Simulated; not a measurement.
**ZrSe₂: a line through an energy map**

One line of a two-coordinate grid on ZrSe₂ (P-3m1, No. 164; 3 atoms in the cell): lattice constant a (and b) is varied, at lattice constant c = 6.013 Å.

The COD entry's cell or inner coordinates are ideal or old and differ from later refinements, so a difference from it is no clean test against experiment.

Method: DFT PBEsol+D3(BJ), scalar-relativistic, plane waves, PAW.

18 further runs of the same task are left out: 18 set aside as unsound or not needed.

## 1. Starting point

The structure is trigonal, space group P-3m1 (No. 164). Conventional cell: a = 3.662 Å, b = 3.662 Å, c = 5.838 Å, α = 90.00°, β = 90.00°, γ = 120.00°. Around Zr (site symmetry -3m) lie 6 Se at 2.66 Å. Se (site symmetry 3m) has 3 Zr at 2.66 Å as nearest neighbours.

Coordinates:

```
CELL_PARAMETERS angstrom
3.66226 0.00000 0.00000
-1.83113 3.17161 0.00000
0.00000 0.00000 5.83815
ATOMIC_POSITIONS crystal
Zr 0.00000 0.00000 0.00000
Se 0.33333 0.66667 0.27516
Se 0.66667 0.33333 0.72484
```

This cell was relaxed beforehand with the same method: volume 22.60 Å³/atom, gap on the mesh none (metal).

## 2. What is varied

The energy is mapped over the lattice constants a and c of the conventional cell.

- lattice constant a (and b): 7 values from 3.552 to 3.772 Å
- lattice constant c: 7 values from 5.313 to 6.364 Å

Nothing else is relaxed (fractional coordinates fixed). Energies count from the relaxed crystal. Points are written as (first, second).

## 3. The run at (3.552 Å, 6.013 Å)

File input.yaml:

```yaml
crystal:
  lattice:
    - [3.5524, 0.0, 0.0]
    - [-1.7762, 3.0764686444, 0.0]
    - [0.0, 0.0, 6.0133]
  atoms:
    - { symbol: Zr, position: [0.0, 0.0, 0.0] }
    - { symbol: Se, position: [0.3333333333, 0.6666666667, 0.2751637935] }
    - { symbol: Se, position: [0.6666666667, 0.3333333333, 0.7248362065] }
basis:
  ecutwfc: 420
kpoints:
  mp_grid: { grid: [12, 12, 8] }
hamiltonian:
  xc: pbesol
  pseudopotentials: { kind: paw, paw: { folder: soft_1 } }
  dispersion: d3bj
scf:
  occupations: { method: gaussian, width: 0.15 }
output:
  forces: true
  stress: true
  eigenvalues: true
```

The run is started by

```console
> dft run input.yaml --threads 1 --pin off --max-ram 2048MiB --backend cpu --events-out ev --progress --plain --runs-dir out
```

Log (excerpt; [...] marks lines left out):

```text
Warning: <dir> the record states the generating functional pbe (its physics header spells it `PBE`), which answers neither for hamiltonian.xc's functional nor for the pbesol family's — results may be inconsistent (PPs are generated against a specific XC)
[...]
Warning: RAYON_NUM_THREADS=1 ignored (pool sized by the plan → 1); use --threads N
[...]
Pseudopotentials: kind: paw
Pseudopotential: Zr, paw, valence charge 12, recommended cutoff 420 eV (normal), <dir>
Pseudopotential: Se, paw, valence charge 16, recommended cutoff 420 eV (normal), <dir>
Functional definition: PBEsol
[...]
Crystal: 3 atoms, lattice volume = 65.718 Å³
Basis set: ecut = 420 eV, 1287 PW (Γ), exchange–correlation on 48×48×90 points (8 copies of the dense FFT grid, shifted against one another)
Bands: 27, of which v1, the nominal top of the filled ones, is band 22 counted from 1 (21 counted from 0)
Symmetry: 12 space group operations
Space group: P-3m1 (ITA 164), of the structure as read, at distance tolerance 4.0e-5 Å
k-points: 131 of 1152
[...]
SCF iter   1: F=—  HF=-14987.252202 eV  |F-HF|=—  |Δ(HF+E_count)|=         —  Δρ=1.11e-1  dr2=3.56e1  ethr=3.10e-3  ⟨swp⟩=5.6  Hψ=14889  notcnv=0
[...]
SCF iter  10: F=-14982.257920 eV  HF=-14982.257920 eV  |F-HF|=2.08e-8  |Δ(HF+E_count)|=   2.21e-7  Δρ=9.65e-6  dr2=7.27e-8  ethr=2.27e-10  ⟨swp⟩=8.8  Hψ=17554  notcnv=0
[...]
SCF converged after 10 iterations
Free energy (F): -14982.257920 eV
[...]
E sigma→0 (E₀):  -14982.254613 eV
Entropy (-TS):   -0.006615 eV (-2.205 meV/atom)
Fermi energy:    10.778704 eV
[...]
--- Forces (eV/Å), atoms counted from 1 ---
  atom   1  Zr    -0.00000000    -0.00000000     0.00000000
  atom   2  Se     0.00000000    -0.00000000     0.15040432
  atom   3  Se    -0.00000000     0.00000000    -0.15040432
[...]
--- Stress (GPa, compression-positive) ---
        4.397681      -0.000000       0.000000
        0.000000       4.397681       0.000000
        0.000000       0.000000      -0.429140
  P = ⅓ Tr σ = 2.7887 GPa (27.887 kbar)
--- Band table (eV; the first three rows and the last of 131) ---
  k-point 0: bands = ["-38.1544", "-36.4452", "-36.4452", "-36.4440", "-36.4440", "-36.4417", "-36.4414", "-36.4295", "-36.4295", "-36.4292", "-36.4292", "-16.3313", "-16.1224", "-16.1224", "-3.1676", "-1.5019", "5.1416", "8.3961", "8.3961", "10.8917", "11.1546", "11.1546", "11.7017", [...]
[...]
```

Wall time 15 s (1 thread of Arm Neoverse V1, shared host); peak memory 0.45 GiB.

Energy on the map's scale: 19 meV/atom.

## 4. The run at (3.626 Å, 6.013 Å)

Changes to input.yaml since step 3:

```diff
@@ -2,4 +2,4 @@
   lattice:
-    - [3.5524, 0.0, 0.0]
-    - [-1.7762, 3.0764686444, 0.0]
+    - [3.6256, 0.0, 0.0]
+    - [-1.8128, 3.139861704, 0.0]
     - [0.0, 0.0, 6.0133]
@@ -23 +23,5 @@
   eigenvalues: true
+  write_density: true
+  write_potential: true
+  elf: true
+  volumetric_format: npy
```

The run is started by

```console
> dft run input.yaml --threads 1 --pin off --max-ram 2048MiB --backend cpu --events-out ev --progress --plain --runs-dir out
```

Log (excerpt; [...] marks lines left out):

```text
[...]
SCF converged after 10 iterations
Free energy (F): -14982.294630 eV
[...]
E sigma→0 (E₀):  -14982.291908 eV
Entropy (-TS):   -0.005443 eV (-1.814 meV/atom)
Fermi energy:    10.180924 eV
[...]
--- Forces (eV/Å), atoms counted from 1 ---
  atom   1  Zr     0.00000000     0.00000000     0.00000000
  atom   2  Se    -0.00000000    -0.00000000    -0.24396557
  atom   3  Se     0.00000000     0.00000000     0.24396557
[...]
--- Stress (GPa, compression-positive) ---
        0.031268       0.000000       0.000000
        0.000000       0.031268      -0.000000
        0.000000       0.000000      -3.321651
  P = ⅓ Tr σ = -1.0864 GPa (-10.864 kbar)
--- Band table (eV; the first three rows and the last of 131) ---
  k-point 0: bands = ["-38.9467", "-37.0036", "-37.0036", "-37.0024", "-37.0024", "-37.0012", "-37.0010", "-36.9877", "-36.9877", "-36.9875", "-36.9875", "-17.0722", "-16.9126", "-16.9126", "-3.5709", "-1.9960", "4.7467", "7.7570", "7.7570", "10.3287", "10.4201", "10.4201", "11.2051", [...]
[...]
```

It took 21 s on 1 thread of Arm Neoverse V1, shared host; peak memory 0.45 GiB.

Density in a lattice plane of the grid's cell (edges 3.63 and 6.01 Å, at 0.000 of the third edge), which holds Zr.

Ten even steps from '0' (0.02 e/Å³) to '9' (4.10 e/Å³):
```
99730000001379
76310000000136
21100000000011
00000000000000
00000001000000
00000000000000
00000000000000
00000000000000
00000000000000
00000000000000
00000000000000
00000000000000
00000000000000
00000000000000
00000001000000
00000000000000
21100000000011
76310000000136
99731000000379
89831000001389
```
Columns run along the first of these edges and rows up along the second, over one cell in 14 and 20 even steps from the bottom left corner. Atoms in the plane (fractional): Zr at (0.00, 0.00).

ELF in the same plane.

Values, 12 rows by 8 columns:
```
0.71 0.76 0.30 0.25 0.45 0.25 0.30 0.76
0.30 0.19 0.25 0.63 0.70 0.63 0.26 0.19
0.07 0.17 0.54 0.73 0.74 0.73 0.54 0.17
0.07 0.16 0.49 0.70 0.73 0.70 0.49 0.16
0.03 0.06 0.20 0.41 0.48 0.41 0.20 0.06
0.01 0.02 0.05 0.09 0.11 0.09 0.05 0.02
0.03 0.06 0.20 0.41 0.48 0.41 0.20 0.06
0.07 0.16 0.49 0.70 0.73 0.70 0.49 0.16
0.07 0.17 0.54 0.73 0.74 0.73 0.54 0.17
0.30 0.19 0.26 0.63 0.70 0.63 0.25 0.19
0.71 0.76 0.30 0.25 0.45 0.25 0.30 0.76
0.06 0.68 0.49 0.11 0.23 0.11 0.49 0.68
```
Columns run along the first of these edges and rows up along the second, over one cell in 8 and 12 even steps from the bottom left corner. Atoms in the plane (fractional): Zr at (0.00, 0.00).

Both are smooth fields of the valence electrons: close to the nuclei they are not physical.

The highest ELF values outside the cores: 0.84 beside Se, off the lines to its neighbours, 0.9 Å from Se.

Energy on the map's scale: 7 meV/atom.

## 5. Point (3.662 Å, 6.013 Å)

Changes to input.yaml since step 4:

```diff
@@ -2,4 +2,4 @@
   lattice:
-    - [3.6256, 0.0, 0.0]
-    - [-1.8128, 3.139861704, 0.0]
+    - [3.6622635959, 0.0, 0.0]
+    - [-1.8311317979, 3.1716133094, 0.0]
     - [0.0, 0.0, 6.0133]
@@ -23,5 +23 @@
   eigenvalues: true
-  write_density: true
-  write_potential: true
-  elf: true
-  volumetric_format: npy
```

The run is started by

```console
> dft run input.yaml --threads 1 --pin off --max-ram 2048MiB --backend cpu --events-out ev --progress --plain --runs-dir out
```

Log (excerpt; [...] marks lines left out):

```text
[...]
SCF converged after 10 iterations
Free energy (F): -14982.286337 eV
[...]
E sigma→0 (E₀):  -14982.283969 eV
Entropy (-TS):   -0.004736 eV (-1.579 meV/atom)
Fermi energy:    9.897877 eV
[...]
--- Forces (eV/Å), atoms counted from 1 ---
  atom   1  Zr     0.00000000     0.00000000     0.00000000
  atom   2  Se    -0.00000000    -0.00000000    -0.41978958
  atom   3  Se     0.00000000     0.00000000     0.41978958
[...]
--- Stress (GPa, compression-positive) ---
       -1.912134      -0.000000      -0.000000
       -0.000000      -1.912134      -0.000000
       -0.000000      -0.000000      -4.528153
  P = ⅓ Tr σ = -2.7841 GPa (-27.841 kbar)
--- Band table (eV; the first three rows and the last of 131) ---
  k-point 0: bands = ["-39.3286", "-37.2726", "-37.2726", "-37.2714", "-37.2714", "-37.2707", "-37.2705", "-37.2569", "-37.2569", "-37.2567", "-37.2567", "-17.4317", "-17.2918", "-17.2918", "-3.7653", "-2.2337", "4.5602", "7.4538", "7.4538", "10.0562", "10.0708", "10.0708", "10.9587", [...]
[...]
```

It took 16 s on 1 thread of Arm Neoverse V1, shared host; peak memory 0.46 GiB.

That is 10 meV/atom from the zero.

## 6. Point (3.699 Å, 6.013 Å)

Changes to input.yaml since step 5:

```diff
@@ -2,4 +2,4 @@
   lattice:
-    - [3.6622635959, 0.0, 0.0]
-    - [-1.8311317979, 3.1716133094, 0.0]
+    - [3.6989, 0.0, 0.0]
+    - [-1.84945, 3.2033413661, 0.0]
     - [0.0, 0.0, 6.0133]
```

The run is started by

```console
> dft run input.yaml --threads 1 --pin off --max-ram 2048MiB --backend cpu --events-out ev --progress --plain --runs-dir out
```

Log (excerpt; [...] marks lines left out):

```text
Warning: <dir> the record states the generating functional pbe (its physics header spells it `PBE`), which answers neither for hamiltonian.xc's functional nor for the pbesol family's — results may be inconsistent (PPs are generated against a specific XC)
[...]
Warning: RAYON_NUM_THREADS=1 ignored (pool sized by the plan → 1); use --threads N
[...]
Pseudopotentials: kind: paw
Pseudopotential: Zr, paw, valence charge 12, recommended cutoff 420 eV (normal), <dir>
Pseudopotential: Se, paw, valence charge 16, recommended cutoff 420 eV (normal), <dir>
Functional definition: PBEsol
[...]
Crystal: 3 atoms, lattice volume = 71.251 Å³
Basis set: ecut = 420 eV, 1389 PW (Γ), exchange–correlation on 50×50×90 points (8 copies of the dense FFT grid, shifted against one another)
Bands: 27, of which v1, the nominal top of the filled ones, is band 22 counted from 1 (21 counted from 0)
Symmetry: 12 space group operations
Space group: P-3m1 (ITA 164), of the structure as read, at distance tolerance 4.1e-5 Å
k-points: 131 of 1152
[...]
SCF iter   1: F=—  HF=-14986.243993 eV  |F-HF|=—  |Δ(HF+E_count)|=         —  Δρ=9.85e-2  dr2=2.91e1  ethr=3.10e-3  ⟨swp⟩=5.6  Hψ=14811  notcnv=0
[...]
SCF iter  10: F=-14982.261589 eV  HF=-14982.261589 eV  |F-HF|=2.98e-8  |Δ(HF+E_count)|=   2.48e-7  Δρ=1.07e-5  dr2=8.59e-8  ethr=2.27e-10  ⟨swp⟩=8.3  Hψ=17175  notcnv=0
[...]
SCF converged after 10 iterations
Free energy (F): -14982.261589 eV
[...]
E sigma→0 (E₀):  -14982.259541 eV
Entropy (-TS):   -0.004097 eV (-1.366 meV/atom)
Fermi energy:    9.626181 eV
[...]
--- Forces (eV/Å), atoms counted from 1 ---
  atom   1  Zr    -0.00000000    -0.00000000     0.00000000
  atom   2  Se    -0.00000000    -0.00000000    -0.58190471
  atom   3  Se     0.00000000     0.00000000     0.58190471
[...]
--- Stress (GPa, compression-positive) ---
       -3.707580       0.000000      -0.000000
        0.000000      -3.707580      -0.000000
       -0.000000      -0.000000      -5.589889
  P = ⅓ Tr σ = -4.3350 GPa (-43.350 kbar)
--- Band table (eV; the first three rows and the last of 131) ---
[... band rows left out ...]
[...]
```

Run time: 16 s. Hardware: 1 thread of Arm Neoverse V1, shared host; peak memory 0.46 GiB.

On the map this point reads 18 meV/atom.

## 7. Point (3.736 Å, 6.013 Å)

Changes to input.yaml since step 6:

```diff
@@ -2,4 +2,4 @@
   lattice:
-    - [3.6989, 0.0, 0.0]
-    - [-1.84945, 3.2033413661, 0.0]
+    - [3.7355, 0.0, 0.0]
+    - [-1.86775, 3.2350378959, 0.0]
     - [0.0, 0.0, 6.0133]
```

The run is started by

```console
> dft run input.yaml --threads 1 --pin off --max-ram 2048MiB --backend cpu --events-out ev --progress --plain --runs-dir out
```

Log (excerpt; [...] marks lines left out):

```text
[...]
SCF converged after 10 iterations
Free energy (F): -14982.221367 eV
[...]
E sigma→0 (E₀):  -14982.219599 eV
Entropy (-TS):   -0.003536 eV (-1.179 meV/atom)
Fermi energy:    9.364647 eV
[...]
--- Forces (eV/Å), atoms counted from 1 ---
  atom   1  Zr     0.00000000    -0.00000000     0.00000000
  atom   2  Se    -0.00000000    -0.00000000    -0.73120384
  atom   3  Se     0.00000000     0.00000000     0.73120384
[...]
--- Stress (GPa, compression-positive) ---
       -5.362581       0.000000      -0.000000
        0.000000      -5.362581      -0.000000
       -0.000000      -0.000000      -6.523134
  P = ⅓ Tr σ = -5.7494 GPa (-57.494 kbar)
--- Band table (eV; the first three rows and the last of 131) ---
  k-point 0: bands = ["-40.0618", "-37.7907", "-37.7907", "-37.7896", "-37.7896", "-37.7893", "-37.7891", "-37.7760", "-37.7760", "-37.7758", "-37.7758", "-18.1259", "-18.0174", "-18.0174", "-4.1395", "-2.6906", "4.2081", "6.8797", "6.8797", "9.4074", "9.4074", "9.5296", "10.4001", [...]
[...]
```

Run time: 17 s. Hardware: 1 thread of Arm Neoverse V1, shared host; peak memory 0.46 GiB.

Energy on the map's scale: 31 meV/atom.

## 8. The run at (3.772 Å, 6.013 Å)

Changes to input.yaml since step 7:

```diff
@@ -2,4 +2,4 @@
   lattice:
-    - [3.7355, 0.0, 0.0]
-    - [-1.86775, 3.2350378959, 0.0]
+    - [3.7721, 0.0, 0.0]
+    - [-1.88605, 3.2667344256, 0.0]
     - [0.0, 0.0, 6.0133]
```

The run is started by

```console
> dft run input.yaml --threads 1 --pin off --max-ram 2048MiB --backend cpu --events-out ev --progress --plain --runs-dir out
```

Log (excerpt; [...] marks lines left out):

```text
Warning: <dir> the record states the generating functional pbe (its physics header spells it `PBE`), which answers neither for hamiltonian.xc's functional nor for the pbesol family's — results may be inconsistent (PPs are generated against a specific XC)
[...]
Warning: RAYON_NUM_THREADS=1 ignored (pool sized by the plan → 1); use --threads N
[...]
Pseudopotentials: kind: paw
Pseudopotential: Zr, paw, valence charge 12, recommended cutoff 420 eV (normal), <dir>
Pseudopotential: Se, paw, valence charge 16, recommended cutoff 420 eV (normal), <dir>
Functional definition: PBEsol
[...]
Crystal: 3 atoms, lattice volume = 74.099 Å³
Basis set: ecut = 420 eV, 1461 PW (Γ), exchange–correlation on 54×54×90 points (8 copies of the dense FFT grid, shifted against one another)
Bands: 27, of which v1, the nominal top of the filled ones, is band 22 counted from 1 (21 counted from 0)
Symmetry: 12 space group operations
Space group: P-3m1 (ITA 164), of the structure as read, at distance tolerance 4.2e-5 Å
k-points: 131 of 1152
[...]
SCF iter   1: F=—  HF=-14985.738916 eV  |F-HF|=—  |Δ(HF+E_count)|=         —  Δρ=9.33e-2  dr2=2.66e1  ethr=3.10e-3  ⟨swp⟩=5.6  Hψ=14774  notcnv=0
[...]
SCF iter  10: F=-14982.166560 eV  HF=-14982.166560 eV  |F-HF|=3.38e-8  |Δ(HF+E_count)|=   2.90e-7  Δρ=1.11e-5  dr2=8.88e-8  ethr=2.27e-10  ⟨swp⟩=7.9  Hψ=17084  notcnv=0
[...]
SCF converged after 10 iterations
Free energy (F): -14982.166560 eV
[...]
E sigma→0 (E₀):  -14982.165049 eV
Entropy (-TS):   -0.003023 eV (-1.008 meV/atom)
Fermi energy:    9.112202 eV
[...]
--- Forces (eV/Å), atoms counted from 1 ---
  atom   1  Zr     0.00000000     0.00000000     0.00000000
  atom   2  Se    -0.00000000    -0.00000000    -0.86855302
  atom   3  Se     0.00000000     0.00000000     0.86855302
[...]
--- Stress (GPa, compression-positive) ---
       -6.886714       0.000000      -0.000000
        0.000000      -6.886714      -0.000000
       -0.000000      -0.000000      -7.342845
  P = ⅓ Tr σ = -7.0388 GPa (-70.388 kbar)
--- Band table (eV; the first three rows and the last of 131) ---
[... band rows left out ...]
[...]
```

Run time: 17 s. Hardware: 1 thread of Arm Neoverse V1, shared host; peak memory 0.47 GiB.

On the map this point reads 50 meV/atom.

## 9. Results

| lattice constant a (and b) (Å) | step | energy (meV/atom) | slope (meV/atom per Å) | pressure (GPa) | largest force on an atom (eV/Å) |
| --- | --- | --- | --- | --- | --- |
| 3.552 | 3 | 19 | −339 | 2.8 | 0.15 |
| 3.589 | – | 10 | −166 | 0.8 | 0.05 |
| 3.626 | 4 | 7 | −2 | −1.1 | 0.24 |
| 3.662 | 5 | 10 | 152 | −2.8 | 0.42 |
| 3.699 | 6 | 18 | 297 | −4.3 | 0.58 |
| 3.736 | 7 | 31 | 434 | −5.7 | 0.73 |
| 3.772 | 8 | 50 | 563 | −7.0 | 0.87 |

Energies count from the relaxed crystal. Rows without a step come from runs not printed here or follow by symmetry. Slopes come from the forces (and the stress, where the cell changes), not from differences of energies.

The lowest point of the line is at 3.626 Å, 7 meV/atom from the zero. Energies and slopes round the minimum, fitted together, put the minimum at 3.6262 Å, with a curvature of about 4300 meV/atom per Å². The highest point computed, at 3.772 Å, lies 43 meV/atom above the lowest. This is one cut through a surface in two coordinates; the map's lowest point lies off it. A rigid map gives upper bounds: relaxing the other coordinates can only lower a point. ZrSe2 is measured to have a gap, so the metal found with PBEsol+D3(BJ) is a failure of that level.
